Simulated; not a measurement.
The calculation used DFT PBEsol, scalar-relativistic, plane waves, PAW. Settings: cutoff 420 eV, Γ-centred meshes no coarser than 0.19 Å⁻¹ for metals and 0.3 Å⁻¹ for insulators (2π included), Gaussian smearing.

These are static lattice energies at zero pressure. The comparison covers the computed candidates alone. For metals, differences of a few meV/atom aren't resolved. No run is spin-polarised.

22 distinct structures were compared, and only named types are asked about.

Question: Which is lower for Ga, the alpha-gallium or the indium (bct) structure, and by how much?

Answer: The alpha-gallium structure, by 17 meV/atom. It takes 19.1 Å³/atom against 17.7.

Question: Which is lower for Ga, the fcc or the bcc structure, and by how much?

Answer: The fcc structure, by 21 meV/atom. It takes 17.7 Å³/atom against 17.9.

Question: Which is lower for Ga, the indium (bct) or the hcp structure, and by how much?

Answer: The indium (bct) structure, by 14 meV/atom. It takes 17.7 Å³/atom against 17.8.

Time and hardware: 25 of the runs behind this (PBEsol cell relaxation) took 8.8 s to 6 min of wall time each (median 1.9 min), on 1 to 2 threads of Arm Neoverse V2 (where recorded). Some hosts were shared, so the times are rough. The program was a development build.
